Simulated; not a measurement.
# YCu: convergence with LAPW's plane-wave cutoff

Aim: hold YCu and all else fixed and vary LAPW's plane-wave cutoff, to see how far energy and properties move.

Computed with an electronic-structure code (DFT, r2SCAN, all-electron LAPW, scalar-relativistic, unless a step's input says otherwise).

1 further run of the same task is left out (it didn't finish).

### 1 Starting point

It takes space group Pm-3m (No. 221, cubic). Conventional cell: a = 3.458 Å, b = 3.458 Å, c = 3.458 Å, α = 90.00°, β = 90.00°, γ = 90.00°. Y (site symmetry m-3m) has 8 Cu at 2.99 Å as nearest neighbours. Cu (site symmetry m-3m) has 8 Y at 2.99 Å as nearest neighbours.

Structure file:

```xyz
2
Lattice="3.4581 0.0000 0.0000 0.0000 3.4581 0.0000 0.0000 0.0000 3.4581" Properties=species:S:1:pos:R:3 pbc="T T T"
Y     0.0000    0.0000    0.0000
Cu    1.7291    1.7291    1.7291
```

Structure from a Materials Project entry, not relaxed further.

Atoms are numbered in the order of the input: Y1, Cu2.

### 2 With plane-wave cutoff typed as 120 eV

input.yaml

```yaml
crystal:
  lattice:
    - [3.45811539, 0.0, 0.0]
    - [0.0, 3.45811539, 0.0]
    - [0.0, 0.0, 3.45811539]
  atoms:
    - { symbol: "Y", position: [0.0, 0.0, 0.0] }
    - { symbol: Cu, position: [0.5, 0.5, 0.5] }
kpoints:
  mp_grid: { grid: [11, 11, 11] }
scf:
  occupations: { method: fermi_dirac, width: 0.03 }
hamiltonian:
  xc: r2scan
  pseudopotentials: { kind: all_electron, lapw: { basis_error: 0.001 } }
output:
  forces: true
  stress: true
  eigenvalues: true
basis:
  ecutwfc: 120
```

Launch:

```bash
$ dft run input.yaml --threads 1 --pin off --max-ram 2048MiB --backend cpu --events-out ev --progress --plain --runs-dir out
```

Standard output, shortened:

```text
[...]
Pseudopotentials: kind: all_electron
Pseudopotential: Y, LAPW, valence charge 27, Koelling and Harmon's equation, gaussian nucleus
Pseudopotential: Cu, LAPW, valence charge 19, Koelling and Harmon's equation, gaussian nucleus
Functional definition: r2SCAN
[...]
Crystal: 2 atoms, lattice volume = 41.354 Å³
Basis set: ecut = 120.00000000000003 eV, 123 PW (Γ), exchange–correlation at level 3
Bands: 28, of which v1, the nominal top of the filled ones, is band 23 counted from 1 (22 counted from 0)
Symmetry: 48 space group operations
Space group: Pm-3m (ITA 221), of the structure as read, at distance tolerance 3.5e-5 Å
k-points: 56 of 1331
[...]
SCF iter   1: F=—  HF=-137177.377775 eV  |F-HF|=—  |Δ(HF+E_count)|=         —  Δρ=2.73e-2  dr2=3.45e-1  dr2_τ=4.99e0  ethr=7.49e-4  ⟨swp⟩=2.1  Hψ=9825  notcnv=0
[...]
the basis was enlarged: its passes take 1.4 MiB over the memory plan, 1 of 1 planned eigensolver slots
[...]
SCF iter  12: F=-137176.402993 eV  HF=-137176.402993 eV  |F-HF|=6.23e-9  |Δ(HF+E_count)|=   7.72e-7  Δρ=4.35e-6  dr2=1.10e-8  dr2_τ=2.12e-9  ethr=8.10e-10  ⟨swp⟩=2.0  Hψ=4710  notcnv=0
[...]
the basis misses lapw.basis_error, or isn't shown to meet it; the report's basis errors tell why
SCF converged after 12 iterations
Free energy (F): -137176.402993 eV
[...]
E sigma→0 (E₀):  -137176.400388 eV
Entropy (-TS):   -0.005211 eV (-2.605 meV/atom)
Fermi energy:    13.558528 eV
[...]
--- Forces (eV/Å), atoms counted from 1 ---
  atom   1  Y      0.00000000     0.00000000    -0.00000000
  atom   2  Cu     0.00000000     0.00000000    -0.00000000
[...]
--- Stress (GPa, compression-positive) ---
        0.297792       0.000000       0.000000
        0.000000       0.297792       0.000000
        0.000000       0.000000       0.297792
  P = ⅓ Tr σ = 0.2978 GPa (2.978 kbar)
--- Band table (eV; the first three rows and the last of 56) ---
[...]
```

It took 15 s on 1 thread of Arm Neoverse V1, shared host.

This run gives: pressure 0.30 GPa; no gap.

### 3 With plane-wave cutoff typed as 150 eV

input.yaml: that of step 2 with these lines changed.

```diff
@@ -20,2 +20,2 @@
 basis:
-  ecutwfc: 120
+  ecutwfc: 150
```

Launch:

```bash
$ dft run input.yaml --threads 1 --pin off --max-ram 2048MiB --backend cpu --events-out ev --progress --plain --runs-dir out
```

Standard output, shortened:

```text
[...]
[... 4 set-up lines as earlier in the session ...]
[...]
Crystal: 2 atoms, lattice volume = 41.354 Å³
Basis set: ecut = 150 eV, 171 PW (Γ), exchange–correlation at level 3
Bands: 28, of which v1, the nominal top of the filled ones, is band 23 counted from 1 (22 counted from 0)
[... 2 set-up lines as earlier in the session ...]
k-points: 56 of 1331
[...]
SCF iter   1: F=—  HF=-137177.391446 eV  |F-HF|=—  |Δ(HF+E_count)|=         —  Δρ=2.75e-2  dr2=3.45e-1  dr2_τ=5.03e0  ethr=7.50e-4  ⟨swp⟩=2.2  Hψ=9838  notcnv=0
[...]
the basis was enlarged: its passes take 1.1 MiB over the memory plan, 1 of 1 planned eigensolver slots
[...]
SCF iter  12: F=-137176.415741 eV  HF=-137176.415741 eV  |F-HF|=6.58e-9  |Δ(HF+E_count)|=   7.32e-7  Δρ=4.72e-6  dr2=1.12e-8  dr2_τ=1.65e-9  ethr=7.71e-10  ⟨swp⟩=2.0  Hψ=4709  notcnv=0
[...]
the basis misses lapw.basis_error, or isn't shown to meet it; the report's basis errors tell why
SCF converged after 12 iterations
Free energy (F): -137176.415741 eV
[...]
E sigma→0 (E₀):  -137176.413133 eV
Entropy (-TS):   -0.005215 eV (-2.608 meV/atom)
Fermi energy:    13.558428 eV
[...]
--- Forces (eV/Å), atoms counted from 1 ---
  atom   1  Y     -0.00000000    -0.00000000    -0.00000000
  atom   2  Cu    -0.00000000    -0.00000000    -0.00000000
[...]
--- Stress (GPa, compression-positive) ---
        0.242550       0.000000       0.000000
        0.000000       0.242550       0.000000
        0.000000       0.000000       0.242550
  P = ⅓ Tr σ = 0.2426 GPa (2.426 kbar)
--- Band table (eV; the first three rows and the last of 56) ---
[...]
```

Wall time 17 s (1 thread of Arm Neoverse V1, shared host).

This run gives: pressure 0.24 GPa; no gap.

### 4 With plane-wave cutoff typed as 180 eV

input.yaml: that of step 3 with these lines changed.

```diff
@@ -20,2 +20,2 @@
 basis:
-  ecutwfc: 150
+  ecutwfc: 180
```

Launch:

```bash
$ dft run input.yaml --threads 1 --pin off --max-ram 2048MiB --backend cpu --events-out ev --progress --plain --runs-dir out
```

Standard output, shortened:

```text
[...]
[... 4 set-up lines as earlier in the session ...]
[...]
Crystal: 2 atoms, lattice volume = 41.354 Å³
Basis set: ecut = 180 eV, 251 PW (Γ), exchange–correlation at level 3
Bands: 28, of which v1, the nominal top of the filled ones, is band 23 counted from 1 (22 counted from 0)
[... 2 set-up lines as earlier in the session ...]
k-points: 56 of 1331
[...]
SCF iter   1: F=—  HF=-137177.394782 eV  |F-HF|=—  |Δ(HF+E_count)|=         —  Δρ=2.76e-2  dr2=3.46e-1  dr2_τ=5.04e0  ethr=7.50e-4  ⟨swp⟩=2.3  Hψ=9848  notcnv=0
[...]
the basis was enlarged: its passes take 1014.3 KiB over the memory plan, 1 of 1 planned eigensolver slots
[...]
SCF iter  12: F=-137176.418593 eV  HF=-137176.418593 eV  |F-HF|=5.82e-10  |Δ(HF+E_count)|=   7.55e-7  Δρ=4.31e-6  dr2=1.03e-8  dr2_τ=2.11e-9  ethr=8.38e-10  ⟨swp⟩=2.0  Hψ=4709  notcnv=0
[...]
SCF converged after 12 iterations
Free energy (F): -137176.418593 eV
[...]
E sigma→0 (E₀):  -137176.415984 eV
Entropy (-TS):   -0.005217 eV (-2.608 meV/atom)
Fermi energy:    13.558311 eV
[...]
--- Forces (eV/Å), atoms counted from 1 ---
  atom   1  Y     -0.00000000     0.00000000    -0.00000000
  atom   2  Cu     0.00000000    -0.00000000     0.00000000
[...]
--- Stress (GPa, compression-positive) ---
        0.232667       0.000000       0.000000
        0.000000       0.232667       0.000000
        0.000000       0.000000       0.232667
  P = ⅓ Tr σ = 0.2327 GPa (2.327 kbar)
--- Band table (eV; the first three rows and the last of 56) ---
[...]
```

Run time: 18 s. Hardware: 1 thread of Arm Neoverse V1, shared host.

Read from it: pressure 0.23 GPa; no gap.

### 5 With plane-wave cutoff typed as 260 eV

input.yaml: that of step 4 with these lines changed.

```diff
@@ -20,2 +20,2 @@
 basis:
-  ecutwfc: 180
+  ecutwfc: 260
```

Launch:

```bash
$ dft run input.yaml --threads 1 --pin off --max-ram 2048MiB --backend cpu --events-out ev --progress --plain --runs-dir out
```

Standard output, shortened:

```text
[...]
[... 4 set-up lines as earlier in the session ...]
[...]
Crystal: 2 atoms, lattice volume = 41.354 Å³
Basis set: ecut = 260 eV, 389 PW (Γ), exchange–correlation at level 3
Bands: 28, of which v1, the nominal top of the filled ones, is band 23 counted from 1 (22 counted from 0)
[... 2 set-up lines as earlier in the session ...]
k-points: 56 of 1331
[...]
SCF iter   1: F=—  HF=-137177.396363 eV  |F-HF|=—  |Δ(HF+E_count)|=         —  Δρ=2.80e-2  dr2=3.46e-1  dr2_τ=5.09e0  ethr=7.51e-4  ⟨swp⟩=2.3  Hψ=9859  notcnv=0
[...]
the basis was enlarged: its passes take 2.1 MiB over the memory plan, 1 of 1 planned eigensolver slots
[...]
SCF iter  12: F=-137176.419508 eV  HF=-137176.419508 eV  |F-HF|=4.10e-9  |Δ(HF+E_count)|=   7.38e-7  Δρ=3.99e-6  dr2=8.90e-9  dr2_τ=3.01e-9  ethr=8.53e-10  ⟨swp⟩=2.0  Hψ=4709  notcnv=0
[...]
SCF converged after 12 iterations
Free energy (F): -137176.419508 eV
[...]
E sigma→0 (E₀):  -137176.416900 eV
Entropy (-TS):   -0.005216 eV (-2.608 meV/atom)
Fermi energy:    13.558276 eV
[...]
--- Forces (eV/Å), atoms counted from 1 ---
  atom   1  Y     -0.00000000     0.00000000     0.00000000
  atom   2  Cu     0.00000000    -0.00000000    -0.00000000
[...]
--- Stress (GPa, compression-positive) ---
        0.230343       0.000000       0.000000
        0.000000       0.230343       0.000000
        0.000000       0.000000       0.230343
  P = ⅓ Tr σ = 0.2303 GPa (2.303 kbar)
--- Band table (eV; the first three rows and the last of 56) ---
[...]
```

It took 26 s on 1 thread of Arm Neoverse V1, shared host.

Result: pressure 0.23 GPa; no gap.

### 6 The sweep in one table

| cutoff (eV) | energy from the last row (meV/atom) | pressure (GPa) | SCF cycles, all passes | time |
| --- | --- | --- | --- | --- |
| 120 | 8.26 | 0.30 | 12 | 15 s |
| 150 | 1.88 | 0.24 | 12 | 17 s |
| 180 | 0.46 | 0.23 | 12 | 18 s |
| 260 | 0.00 | 0.23 | 12 | 26 s |

Energies are those extrapolated to zero smearing.

### 7 Summary of results

| quantity | value |
| --- | --- |
| energy error of the loosest run (LAPW) | 8.3 meV/atom |
| within 1 meV/atom from | cutoff 180 eV |
| pressure, lowest to highest (LAPW) | 0.23 to 0.30 GPa |

In words: At the loosest setting in the table the energy misses the tightest run by 8.3 meV/atom; from cutoff 180 eV on, all lie within 1 meV/atom of it. The energy falls at every step, as a growing basis should make it. The pressure spans 0.07 GPa (LAPW). The tightest run took 26 s against 15 s for the loosest.
